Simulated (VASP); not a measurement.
# CdO2 (P-3m1) in VASP: a series of runs, part 2 of 3

VASP 6.6.1. The steps go on from the part before.

### 3 Core levels, PBEsol

Contents of INCAR:

```
SYSTEM = CdO2
  ALGO = Normal
  EDIFF = 1E-6
  ENCUT = 520
  GGA = PS
  ICORELEVEL = 1
  ISIF = 2
  ISMEAR = 0
  LASPH = .TRUE.
  LCHARG = .FALSE.
  LREAL = .FALSE.
  LWAVE = .FALSE.
  NELM = 100
  PREC = Accurate
  SIGMA = 0.02
```

Contents of KPOINTS:

```
k-points
0
G
  9 9 7
  0 0 0
```

Contents of POSCAR:

```
CdO2
1.0
    3.4762295762      0.0000000000      0.0000000000
   -1.7381147881      3.0105031223      0.0000000000
    0.0000000000      0.0000000000      4.1480760000
Cd O
1 2
Direct
    0.0000000000      0.0000000000      0.0000000000
    0.3333333333      0.6666666667      0.2442190000
    0.6666666667      0.3333333333      0.7557810000
```

Potentials or basis: VASP PAW PBE potentials, release 64 (Cd, O).

Started as:

```bash
$ cat potpaw_PBE.64/Cd/POTCAR potpaw_PBE.64/O/POTCAR > POTCAR
$ mpirun -np 1 vasp_std > vasp.out
```

OUTCAR:

```text
SYSTEM = CdO2
   EDIFF = 1E-6
   ENCUT = 520
   GGA = PS
   ISIF = 2
   ISMEAR = 0
   LASPH = .TRUE.
   LREAL = .FALSE.
   NELM = 100
   PREC = Accurate

 ion  position               nearest neighbor table
   1  0.000  0.000  0.000-   2 2.25   3 2.25   2 2.25   3 2.25   3 2.25   2 2.25
   2  0.333  0.667  0.244-   1 2.25   1 2.25   1 2.25
   3  0.667  0.333  0.756-   1 2.25   1 2.25   1 2.25

  LATTYP: Found a hexagonal cell.
 ALAT       =     3.4762295762
 C/A-ratio  =     1.1932687152

  Lattice vectors:

 A1 = (   3.4762295762,   0.0000000000,   0.0000000000)
 A2 = (  -1.7381147881,   3.0105031223,   0.0000000000)
 A3 = (   0.0000000000,   0.0000000000,   4.1480760000)

Analysis of symmetry for initial positions (statically):
=====================================================================
 Subroutine PRICEL returns:
 Original cell was already a primitive cell.

 Routine SETGRP: Setting up the symmetry group for a
 hexagonal supercell.

 Subroutine GETGRP returns: Found 12 space group operations
 (whereof 12 operations were pure point group operations)
 out of a pool of 24 trial point group operations.

The static configuration has the point symmetry D_3d.

Analysis of symmetry for dynamics (positions and initial velocities):
=====================================================================
 Subroutine PRICEL returns:
 Original cell was already a primitive cell.

 Routine SETGRP: Setting up the symmetry group for a
 hexagonal supercell.

 Subroutine GETGRP returns: Found 12 space group operations
 (whereof 12 operations were pure point group operations)
 out of a pool of 24 trial point group operations.

The dynamic configuration has the point symmetry D_3d.

 Subroutine INISYM returns: Found 12 space group operations
 (whereof 12 operations are pure point group operations),
 and found     1 'primitive' translations

----------------------------------------------------------------------------------------

                                     Primitive cell

  volume of cell :      43.4104

  direct lattice vectors                    reciprocal lattice vectors
     3.476229576  0.000000000  0.000000000     0.287667997  0.166085196  0.000000000
    -1.738114788  3.010503122  0.000000000     0.000000000  0.332170391  0.000000000
     0.000000000  0.000000000  4.148076000     0.000000000  0.000000000  0.241075622

  length of vectors
     3.476229576  3.476229576  4.148076000     0.332170391  0.332170391  0.241075622

  position of ions in fractional coordinates (direct lattice)
     0.000000000  0.000000000  0.000000000
     0.333333333  0.666666667  0.244219000
     0.666666667  0.333333333  0.755781000

  ion indices of the primitive-cell ions
   primitive index   ion index
                 1           1
                 2           2
                 3           3

----------------------------------------------------------------------------------------

 KPOINTS: k-points

Automatic generation of k-mesh.
 Grid dimensions read from file:
 generate k-points for:    9    9    7

 Generating k-lattice:

  Cartesian coordinates                     Fractional coordinates (reciprocal lattice)
     0.031963111  0.018453911  0.000000000     0.111111111  0.000000000  0.000000000
     0.000000000  0.036907821  0.000000000     0.000000000  0.111111111  0.000000000
     0.000000000  0.000000000  0.034439375     0.000000000  0.000000000  0.142857143

  Length of vectors
     0.036907821  0.036907821  0.034439375

  Shift w.r.t. Gamma in fractional coordinates (k-lattice)
     0.000000000  0.000000000  0.000000000

 Subroutine IBZKPT returns following result:
 ===========================================

 Found     69 irreducible k-points:

 Following reciprocal coordinates:
            Coordinates               Weight
  0.000000  0.000000  0.000000      1.000000
  0.111111 -0.000000  0.000000      6.000000
  0.222222  0.000000  0.000000      6.000000
  0.333333  0.000000  0.000000      6.000000
  0.444444  0.000000  0.000000      6.000000
  0.111111  0.111111  0.000000      6.000000
[... 16 lines left out ...]
  0.222222  0.111111  0.142857     12.000000
 -0.111111  0.333333  0.142857     12.000000
 [... further k-points ...]
   k-points           NKPTS =     69   k-points in BZ     NKDIM =     69   number of bands    NBANDS=     16
   number of dos      NEDOS =    301   number of ions     NIONS =      3
   total plane-waves  NPLWV =  25088
   dimension x,y,z NGX =    28 NGY =   28 NGZ =   32
   dimension x,y,z NGXF=    56 NGYF=   56 NGZF=   64
   ions per type =               1   2
   NGX,Y,Z   is equivalent  to a cutoff of  13.39, 13.39, 12.82 a.u.
   NGXF,Y,Z  is equivalent  to a cutoff of  26.78, 26.78, 25.65 a.u.
 SYSTEM =  CdO2
   PREC   = accura    normal or accurate (medium, high low for compatibility)
   ISTART =      0    job   : 0-new  1-cont  2-samecut
   ICHARG =      2    charge: 1-file 2-atom 10-const
   ISPIN  =      1    spin polarized calculation?
   LNONCOLLINEAR =      F non collinear calculations
   LSORBIT =      F    spin-orbit coupling
   LASPH  =      T    aspherical Exc in radial PAW
   ENCUT  =  520.0 eV  38.22 Ry    6.18 a.u.   6.46  6.46  7.71*2*pi/ulx,y,z
   NELM   =    100;   NELMIN=  2; NELMDL= -5     # of ELM steps
   EDIFF  = 0.1E-05   stopping-criterion for ELM
   LREAL  =      F    real-space projection
   EDIFFG = 0.1E-04   stopping-criterion for IOM
   NSW    =      0    number of steps for IOM
   IBRION =     -1    ionic relax: 0-MD 1-quasi-New 2-CG
   NFREE  =      0    steps in history (QN), initial steepest desc. (CG)
   ISIF   =      2    stress and relaxation
   ISYM   =      2    0-nonsym 1-usesym 2-fastsym
   POTIM  = 0.5000    time-step for ionic-motion
   TEBEG  =    0.0;   TEEND  =   0.0 temperature during run
   PSTRESS=    0.0 pullay stress
   NELECT =      24.0000    total number of electrons
   NUPDOWN=      -1.0000    fix difference up-down
   EMIN   =  10.00;   EMAX   =-10.00  energy-range for DOS
   EFERMI =   0.00;   METHOD = LEGACY
   ISMEAR =     0;   SIGMA  =   0.02  broadening in eV -4-tet -1-fermi 0-gaus
   EFERMI_NEDOS =   21; number of points for ismear=-14 and -15
   IALGO  =     38    algorithm
   IMIX   =      4    mixing-type and parameters
     AMIX     =   0.40;   BMIX     =  1.00
     AMIX_MAG =   1.60;   BMIX_MAG =  1.00
  volume/ion in A,a.u.               =      14.47        97.65
  Fermi-wavevector in a.u.,A,eV,Ry     =   1.343632  2.539097 24.563255  1.805348
  Thomas-Fermi vector in A             =   2.471691
   LORBIT       =      0    0 simple, 1 ext, 2 COOP (PROOUT), +10 PAW based schemes
   GGA     = PS    functional components
   LHFCALC =     F    Hartree Fock is set to
   AEXX    =    0.0000 exact exchange contribution
   IVDW    =     0    specifies the selected vdW correction
   LEPSILON=     F    determine dielectric tensor
   LRPA    =     F    only Hartree local field effects (RPA)
 non-spin polarized calculation
 Gauss-broadening in eV      SIGMA  =   0.02
  energy-cutoff  :      520.00
  volume of cell :       43.41
 maximum number of plane-waves:      1197
 NGX is ok and might be reduce to    28
   NGX = 13   NGY = 13   NGZ = 15

 number of electron      23.9999993 magnetization

 Free energy of the ion-electron system (eV)
  ---------------------------------------------------
  ext. energy  EPLUGINS =         0.00000000
  ---------------------------------------------------
  free energy    TOTEN  =       -11.26488789 eV

  energy without entropy =      -11.26406627  energy(sigma->0) =      -11.26447708

 the core state eigenenergies are
   1-  1s -26515.2530  2s  -3932.3866  2p  -3527.6454  3s   -729.2138  3p   -596.5032
       3d   -388.9575  4s   -101.2896  4p    -62.3240
   2-  1s   -506.4183
   3-  1s   -506.4183

 E-fermi :  -0.6765     XC(G=0): -10.4137

 val. band max:       -0.6782390413   @ k =   0.0000   0.0000   0.1429
 cond. band min:      -0.6743047979   @ k =   0.3333   0.0000   0.4286
 fundamental gap:      0.0039342434
 Fermi energy:        -0.6764923060

 k-point     1 :       0.0000    0.0000    0.0000
  band No.  band energies     occupation
      1     -17.7744      2.00000
      2     -16.3315      2.00000
      3      -7.9242      2.00000
      4      -7.9242      2.00000
      5      -7.5568      2.00000
      6      -6.9471      2.00000
[... 277 lines left out ...]
 k-point    16 :       0.2222    0.0000    0.1429
  band No.  band energies     occupation

------------------------ aborting loop because EDIFF is reached ----------------------------------------

  FORCE on cell =-STRESS in cart. coord.  units (eV):
  Direction    XX          YY          ZZ          XY          YZ          ZX
  --------------------------------------------------------------------------------------
  -------------------------------------------------------------------------------------
  Total       -2.6261441     -2.6261441     -2.3996404     -0.0000000     -0.0000000      0.0000000
  in kB      -96.9247953    -96.9247953    -88.5650779     -0.0000000     -0.0000000      0.0000000
  external PRESSURE =     -94.1382228 kB  Pullay stress =       0.0000000 kB

 VOLUME and BASIS-vectors are now :
 -----------------------------------------------------------------------------
  energy-cutoff  :      520.00
  volume of cell :       43.41
      direct lattice vectors                 reciprocal lattice vectors
     3.476229576  0.000000000  0.000000000     0.287667997  0.166085196  0.000000000
    -1.738114788  3.010503122  0.000000000     0.000000000  0.332170391  0.000000000
     0.000000000  0.000000000  4.148076000     0.000000000  0.000000000  0.241075622

 POSITION                                       TOTAL-FORCE (eV/Angst)
 -----------------------------------------------------------------------------------
      0.00000      0.00000      0.00000         0.000000      0.000000      0.000000
     -0.00000      2.00700      1.01304        -0.000000      0.000000     -0.176812
      1.73811      1.00350      3.13504         0.000000      0.000000      0.176812
 -----------------------------------------------------------------------------------
    total drift:                                0.000000     -0.000000      0.000000

  FREE ENERGIE OF THE ION-ELECTRON SYSTEM (eV)
  ---------------------------------------------------
  free  energy   TOTEN  =       -11.2648878942 eV

  energy  without entropy=      -11.2640662693  energy(sigma->0) =      -11.26447708
```

OSZICAR:

```text
N       E                     dE             d eps       ncg     rms          rms(c)
DAV:   1     0.166903884621E+03    0.16690E+03   -0.13955E+04  2248   0.147E+03
DAV:   2    -0.592254444211E+01   -0.17283E+03   -0.16963E+03  2680   0.351E+02
DAV:   3    -0.129530594559E+02   -0.70305E+01   -0.69913E+01  2408   0.793E+01
DAV:   4    -0.129877344526E+02   -0.34675E-01   -0.34673E-01  2872   0.569E+00
DAV:   5    -0.129878598605E+02   -0.12541E-03   -0.12541E-03  2376   0.293E-01    0.103E+01
DAV:   6    -0.116167214144E+02    0.13711E+01   -0.16742E+01  3256   0.622E+01    0.141E+01
DAV:   7    -0.113043576407E+02    0.31236E+00   -0.13384E+00  2232   0.149E+01    0.630E+00
DAV:   8    -0.112726652706E+02    0.31692E-01   -0.41935E-01  2304   0.773E+00    0.115E+00
DAV:   9    -0.112647312807E+02    0.79340E-02   -0.36450E-02  2440   0.220E+00    0.264E-01
DAV:  10    -0.112647950374E+02   -0.63757E-04   -0.37102E-03  2392   0.572E-01    0.819E-02
DAV:  11    -0.112648783173E+02   -0.83280E-04   -0.25998E-04  2368   0.168E-01    0.274E-02
DAV:  12    -0.112648867049E+02   -0.83876E-05   -0.17365E-05  2720   0.429E-02    0.210E-02
DAV:  13    -0.112648879854E+02   -0.12805E-05   -0.21586E-06  1880   0.161E-02    0.605E-03
DAV:  14    -0.112648878942E+02    0.91229E-07   -0.19318E-06  1768   0.158E-02
   1 F= -.11264888E+02 E0= -.11264477E+02  d E =-.821625E-03
```

It took 17 s on 1 thread of Intel Xeon 6975P-C (Granite Rapids), shared host; peak memory 0.19 GiB.

Results:

* Free energy: -11.2649 eV
* Pressure: -9.4 GPa
* Largest force: 0.177 eV/Å
* Band gap on the k mesh: none (metal or under the smearing width)

Forces on the atoms (eV/Å):
```
Cd   0.000  0.000  0.000
O    0.000  0.000 -0.177
O    0.000  0.000  0.177
```

Levels at points of the mesh, in eV from the Fermi level:
```csv
k point,band 10,band 11,band 12,band 13,band 14,band 15
"(0.00, 0.00, 0.00)",-0.93,-0.06,-0.06,0.06,3.21,8.38
```

Core levels (eV, on the scale of the bands):
```csv
atom,levels
1 Cd,"1s -26515.3, 2s -3932.4, 2p -3527.6, 3s -729.2, 3p -596.5, 3d -389.0, 4s -101.3, 4p -62.3"
2 O,1s -506.4
3 O,1s -506.4
```

Caveat: the PAW data sets were made with another functional, which shifts forces and pressure a little.

### 4 Phonons, PBEsol

POSCAR is that of step 3.

Contents of INCAR.step1:

```
PREC     = Accurate       # precision mode
ENCUT    = 600            # plane-wave cutoff, eV
EDIFF    = 1E-8           # SCF threshold, eV
ISMEAR   = 0              # smearing method
SIGMA    = 0.02           # smearing width, eV
LREAL    = False          # projectors in reciprocal space
LASPH    = True           # aspherical terms in the spheres
NELM     = 100            # most SCF steps
ALGO     = Normal         # electronic algorithm
ISIF     = 3              # what is computed and relaxed
LWAVE    = False          # write WAVECAR
LCHARG   = False          # write CHGCAR
GGA      = PS             # functional
IBRION   = 2              # ionic algorithm
NSW      = 40             # ionic steps
EDIFFG   = -0.002         # ionic threshold
```

Contents of INCAR.step2:

```
PREC     = Accurate       # precision mode
ENCUT    = 600            # plane-wave cutoff, eV
EDIFF    = 1E-8           # SCF threshold, eV
ISMEAR   = 0              # smearing method
SIGMA    = 0.02           # smearing width, eV
LREAL    = False          # projectors in reciprocal space
LASPH    = True           # aspherical terms in the spheres
NELM     = 100            # most SCF steps
ALGO     = Normal         # electronic algorithm
ISIF     = 2              # what is computed and relaxed
LWAVE    = False          # write WAVECAR
LCHARG   = False          # write CHGCAR
GGA      = PS             # functional
IBRION   = 6              # ionic algorithm
NFREE    = 2            
POTIM    = 0.015          # step
NSW      = 1              # ionic steps
```

Contents of KPOINTS:

```
regular mesh
0
Gamma
  7 7 5
```

Potentials or basis: VASP PAW PBE potentials, release 64 (Cd, O).

Started as:

```bash
$ cat potpaw_PBE.64/Cd/POTCAR potpaw_PBE.64/O/POTCAR > POTCAR
$ cp INCAR.step1 INCAR
$ mpirun -np 1 vasp_std > vasp.out
$ cp CONTCAR POSCAR
$ cp INCAR.step2 INCAR
$ mpirun -np 1 vasp_std > vasp.out
```

OUTCAR:

```text
PREC = Accurate
   ENCUT = 600
   EDIFF = 1E-8
   ISMEAR = 0
   LREAL = False
   LASPH = True
   NELM = 100
   ISIF = 2
   GGA = PS
   IBRION = 6
   NFREE = 2
   POTIM = 0.015
   NSW = 1

 ion  position               nearest neighbor table
   1  0.000  0.000  0.000-   2 2.20   3 2.20   2 2.20   3 2.20   3 2.20   2 2.20
   2  0.333  0.667  0.286-   1 2.20   1 2.20   1 2.20
   3  0.667  0.333  0.714-   1 2.20   1 2.20   1 2.20

  LATTYP: Found a hexagonal cell.
 ALAT       =     3.3710795243
[... 1000 lines left out ...]
  z     0.00000     0.00000     0.00000     0.00000     0.00000     0.00000

 INTERNAL STRAIN TENSOR FOR ION    3 for displacements in x,y,z  (eV/Angst):
          X           Y           Z          XY          YZ          ZX
  --------------------------------------------------------------------------------
  x     0.00000     0.00000     0.00000    -1.51234     0.00000     3.42940
  y    -1.51234     1.51234     0.00000    -0.00000     3.42940     0.00000
  z     5.87442     5.87442     3.37068     0.00000     0.00000     0.00000

 Eigenvectors and eigenvalues of the dynamical matrix
 ----------------------------------------------------

   1 f  =   11.447030 THz    71.923813 2PiTHz  381.831833 cm-1    47.341092 meV
             X         Y         Z           dx          dy          dz
      0.000000  0.000000  0.000000    -0.470853   -0.000003    0.000000
     -0.000000  1.946294  1.024256     0.623818    0.000004   -0.000000
      1.685540  0.973147  2.562858     0.623818    0.000004    0.000000
[... 43 lines left out ...]
   9 f/i=    0.001555 THz     0.009768 2PiTHz    0.051858 cm-1     0.006430 meV
             X         Y         Z           dx          dy          dz
      0.000000  0.000000  0.000000     0.030491    0.881685   -0.000000
     -0.000000  1.946294  1.024256     0.011507    0.332744   -0.000000
      1.685540  0.973147  2.562858     0.011507    0.332744   -0.000000

 ELASTIC MODULI CONTR FROM IONIC RELAXATION (kBar)
 Direction    XX          YY          ZZ          XY          YZ          ZX
 --------------------------------------------------------------------------------
 XX        -419.9656   -319.2163   -212.0672      0.0000    114.2296     -0.0000
 YY        -319.2163   -419.9656   -212.0672     -0.0000   -114.2296      0.0000
 ZZ        -212.0672   -212.0672   -121.6818      0.0000     -0.0000     -0.0000
 XY           0.0000     -0.0000      0.0000    -50.3746     -0.0000    114.2296
 YZ         114.2296   -114.2296     -0.0000     -0.0000   -259.0274      0.0000
 ZX          -0.0000      0.0000     -0.0000    114.2296      0.0000   -259.0274
 --------------------------------------------------------------------------------
```

It took 3.6 min on 1 thread of Intel Xeon 6975P-C (Granite Rapids), shared host; peak memory 0.3 GiB.

What came out:

* Relaxed volume: 11.77 Å³/atom
* Relaxed cell: a = 3.371 Å, b = 3.371 Å, c = 3.587 Å, α = 90.00°, β = 90.00°, γ = 120.00°
* Space group after relaxing (to 0.05 Å): P-3m1 (No. 164)
* Highest phonon frequency at Γ, LO-TO splitting left out: 382 cm⁻¹

The path:
```
step  energy change (eV)  largest force (eV/Å)  pressure (GPa)  volume (Å³)
   1              0.0000                0.1638           -9.43        43.41
   2             -0.1232                0.6367            3.19        38.27
   3             -0.1349                0.4327           -0.32        39.32
   4             -0.1643                0.4865           -0.29        38.74
   5             -0.2513                0.4675            0.26        37.00
   6             -0.2766                0.0574            4.96        33.50
   7             -0.3014                0.2982            2.21        35.15
   8             -0.3034                0.2269            2.69        34.77
   9             -0.2682                0.3873           -5.90        36.47
  10             -0.3101                0.0314           -0.03        35.23
  11             -0.3101                0.0351            0.02        35.23
  12             -0.3113                0.0157            0.05        35.25
  13             -0.3117                0.0044            0.08        35.27
  14             -0.3117                0.0099           -0.15        35.33
  15             -0.3117                0.0067           -0.02        35.29
  16             -0.3117                0.0002            0.00        35.30
```

Final structure:
```cif
data_structure
_symmetry_space_group_name_H-M 'P 1'
_symmetry_Int_Tables_number 1
_cell_length_a 3.3711
_cell_length_b 3.3711
_cell_length_c 3.5871
_cell_angle_alpha 90.000
_cell_angle_beta 90.000
_cell_angle_gamma 120.000
_cell_volume 35.30
loop_
_atom_site_label
_atom_site_type_symbol
_atom_site_fract_x
_atom_site_fract_y
_atom_site_fract_z
_atom_site_occupancy
Cd1 Cd 0.00000 0.00000 0.00000 1
O1 O 0.33333 0.66667 0.28554 1
O2 O 0.66667 0.33333 0.71446 1
```

Phonon frequencies in cm⁻¹ (negative: imaginary):
```
              q point                    frequencies
(0.000, 0.000, 0.000)  0 0 0 265 265 315 380 382 382
```

Caveat: the volume moved by over 15 % at a fixed basis, so the end points are rough; the PAW data sets were made with another functional, which shifts forces and pressure a little.

### 5 Equation of state, r2SCAN, 11.52 Å³/atom (a relaxed cell with its volume scaled by 0.96)

Contents of INCAR:

```
PREC = Accurate
ENCUT = 520
EDIFF = 1E-6
ISMEAR = -1
SIGMA = 0.05
LREAL = F
LASPH = T
NELM = 60
ALGO = Normal
ISIF = 2
LWAVE = F
LCHARG = F
METAGGA = R2SCAN
LMIXTAU = T
```

Contents of KPOINTS:

```
Automatic mesh
0
Gamma
  8 8 6
```

Contents of POSCAR:

```
CdO2                                    
1.0
    3.3484249264     -0.0000000000     -0.0000000000
   -1.6742124632      2.8998210488     -0.0000000000
    0.0000000000     -0.0000000000      3.5601635873
  Cd              O             
     1     2
Direct
     0.0000000000000000    0.0000000000000000    0.0000000000000000
     0.3333333332999970    0.6666666667000030    0.2821402600799966
     0.6666666667000030    0.3333333332999970    0.7178597399200034
```

Started as:

```bash
$ cat potpaw_PBE.64/Cd/POTCAR potpaw_PBE.64/O/POTCAR > POTCAR
$ mpirun -np 1 vasp_std > vasp.out
```

Run time: 66 s. Hardware: 1 thread of Intel Xeon 6975P-C (Granite Rapids), shared host; peak memory 0.18 GiB.

The run converged. Its results:

* Free energy: -31.9808 eV
* Pressure: 6.2 GPa
* Largest force: 0.213 eV/Å
* Band gap on the k mesh: none (metal or under the smearing width)

Caveat: the PAW data sets were made with another functional, which shifts forces and pressure a little.

(Continued in part 3 of 3.)
